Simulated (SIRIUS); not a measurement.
**HgS in SIRIUS: convergence with density tolerance**

HgS:

```xyz
2
Lattice="0.0000 2.7908 2.7908 2.7908 0.0000 2.7908 2.7908 2.7908 0.0000" Properties=species:S:1:pos:R:3 pbc="T T T"
Hg    0.0000    0.0000    0.0000
S     2.7908    2.7908    2.7908
```

Measurements of this composition are mostly on another form, of space group No. 152.

```yaml
Program: SIRIUS 7.12.0
Task: convergence study
Functional: PBE
Potentials_or_basis: all-electron FP-LAPW
Cutoff: 158 eV
Basis: apw+lo standard
k_mesh: 8 × 8 × 8
Occupations: fermi-dirac, width 0.05 eV
Spin: no spin polarisation
```

These are the settings of the first run; the series varies density tolerance, with any setting tied to it.

Hardware: 1 thread of Arm Neoverse V2 (shared host).

| density tolerance | energy less the tightest run, at zero smearing (meV/atom) | SCF cycles | CPU time (s) | peak memory (GiB) |
| --- | --- | --- | --- | --- |
| 0.01 | 0.19 | 4 | 44 | 0.47 |
| 0.001 | -0.01 | 5 | 49 | 0.47 |
| 0.0001 | -0.01 | 7 | 58 | 0.48 |
| 1e-05 | 0.00 | 8 | 63 | 0.48 |
| 1e-06 | 0.00 | 10 | 72 | 0.48 |
| 1e-07 | 0.00 | 17 | 100 | 0.48 |

Against the tightest run, the energy stays within 1 meV/atom from 0.01 on. The tightest run that finished is the yardstick and may itself not be fully converged.

The run has no spin-orbit coupling, so splittings on Hg are missing.
